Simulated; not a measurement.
**CsGdHgSe3: what a change of scf.occupations.method, scf.occupations.width, basis.xc_grid does**

Level of theory: PBEsol, collinear spin, scalar-relativistic; plane waves to 420 eV (PAW set soft_2), k-mesh 6×6×4. These are the settings of the reference run.

Cell:

```yaml
crystal:
  lattice:
    - [2.12249, -7.92743, 0.00000]
    - [2.12249, 7.92743, 0.00000]
    - [0.00000, 0.00000, 10.97868]
  atoms:
    - { symbol: Cs, position: [0.25430, 0.74570, 0.75000] }
    - { symbol: Cs, position: [0.74570, 0.25430, 0.25000] }
    - { symbol: Gd, position: [0.00000, 0.00000, 0.50000] }
    - { symbol: Gd, position: [0.00000, 0.00000, 0.00000] }
    - { symbol: Hg, position: [0.54339, 0.45661, 0.75000] }
    - { symbol: Hg, position: [0.45661, 0.54339, 0.25000] }
    - { symbol: Se, position: [0.62164, 0.37836, 0.54280] }
    - { symbol: Se, position: [0.37836, 0.62164, 0.04280] }
    - { symbol: Se, position: [0.37836, 0.62164, 0.45720] }
    - { symbol: Se, position: [0.62164, 0.37836, 0.95720] }
    - { symbol: Se, position: [0.93674, 0.06326, 0.75000] }
    - { symbol: Se, position: [0.06326, 0.93674, 0.25000] }
```

The reference run of this cell is solved again as a single point with these keys changed:

| key | reference run | changed run |
| --- | --- | --- |
| scf.occupations.method | gaussian | fermi_dirac |
| scf.occupations.width | 0.02 | 0.001 |
| basis.xc_grid | not typed | 1 |

**Question.** How does the changed run end?

**Answer.** 

```
                                    quantity  reference run  changed run
energy, changed less reference (meV an atom)              0          0.0
                              pressure (GPa)            0.0          0.0
                        largest force (eV/Å)           0.00         0.00
                        gap on the mesh (eV)           1.17         1.17
                     moment of the cell (μB)          14.00        14.00
```

The results hardly move, so these settings together matter little here. It took 18 iterations.

Caveats: the reference run: Gd without a U keeps its half-filled shell, but its 4f levels lie too near the Fermi level; the reference run: open f or d shells may hold a state above the lowest; a single point, atoms not relaxed again; semilocal functionals make gaps too small and can close them.

Cost: of two timed runs behind this (inputs of 12 atoms), the shorter took 46 s of wall time and the longer 4.7 min, on 8 threads of Arm Neoverse V2. Among them: PBEsol cell relaxation, 4.7 min. Launch command: `dft run input.yaml --threads 8 --pin off --max-ram 14336MiB --backend cpu --events-out ev --progress --plain --runs-dir out`. The hosts were shared with other jobs. The program was a development build.
